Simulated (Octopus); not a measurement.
BeSe under changes of volume

One of the cells (16.290 Å³/atom); the others are scaled copies at fixed shape and fractional positions:

```xyz
2
Lattice="0.0000 2.5350 2.5350 2.5350 0.0000 2.5350 2.5350 2.5350 0.0000" Properties=species:S:1:pos:R:3 pbc="T T T"
Se    3.8025    3.8025    3.8025
Be    0.0000    0.0000    0.0000
```

```yaml
Program: Octopus 16.4
Functional: PBEsol
Potentials_or_basis: pseudodojo_pbesol (PseudoDojo 0.4, PBEsol)
Grid_spacing: 0.128 Å
k_mesh: 9 × 9 × 9
Occupations: fermi-dirac, width 0.05 eV
Spin: no spin polarisation
```

```tsv
volume (Å³/atom)	energy over the lowest point (meV/atom)	gap on the mesh (eV)
15.313	51.12	2.33
15.639	34.73	2.38
15.965	21.49	2.43
16.290	?	?
16.616	6.70	2.52
16.942	1.70	2.56
17.268	0.00	2.60
```

Problem. What does the run at 16.290 Å³/atom give?

Solution. Energy over the lowest point 11.52 meV/atom; gap on the mesh 2.48 eV.

Worked out: A Birch-Murnaghan fit of order 3 (a polynomial in V^(-2/3)) to the other rows has its minimum at 17.62 Å³/atom, just outside them, with B0 = V·E''(V) = 31 GPa (rough, since the energies scatter). It gives 12.65 meV/atom at 16.290 Å³/atom, against the run's 11.52. A straight line through the other rows of the gap, of slope 2.25 eV per unit of ln V, gives 2.47 eV, against the run's 2.48.

Energies are extrapolated to zero smearing.

Caveats: an odd mesh through Γ misses points on the zone boundary, where band edges often lie. Spin-orbit coupling on Se is left out.

Timing: 7 timed runs behind this (PBEsol equation of state; inputs of 2 atoms) needed 4.9 to 7.3 min of wall time each (median 6.1 min), on one thread of AMD EPYC 7R43 (Zen 3). Launch command: `OMP_NUM_THREADS=1 octopus > out.log`. The hosts were shared, so the times are rough.
